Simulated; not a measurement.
ScCu: how the free axis answers a strain

ScCu, Pm-3m, a = 3.237 Å. The structure is a COD entry; whether it is the stable form wasn't checked. The program: r2SCAN, PAW, 500 eV, Γ-centred 16×16×16 mesh on 2 atoms, Gaussian smearing 0.10 eV; no spin polarisation. Series: biaxial strain in the a-b plane, c and atoms relaxed; x is the strain in per cent. y is the change of c in per cent of 3.237 Å.

```tsv
x (%)	y (%)
-3.0	3.30
-2.0	2.02
-1.0	0.94
0.0	0.00
1.0	-0.96
2.0	?
3.0	-2.75
```

Question: Fit y = c1 x + c2 x² to the other rows, say what c1 measures, and predict the missing y.

Answer: Least squares on the rows shown. y = −0.9944 x + 0.02808 x². With no stress along c, c1 = −2C12/C11 = -0.994. With a term in x³ added, the coefficient of x becomes -0.9266, 7 % less, which shows how far this figure hangs on the form. At x = 2.0 the fit asked for gives -1.88 %. The run gave -1.85 %, so the fit is 0.03 % too low, within the rms miss on the fitted rows (0.06 %).

Wall-clock times with 2 atoms in the input, where recorded: r2SCAN single point, 10 s; r2SCAN cell relaxation (6 runs), 1.8 to 2.3 min each. They ran on one thread of Arm Neoverse V2. Each time covers all that its run computed. The hosts were shared, so the times are rough. The program was a development build.
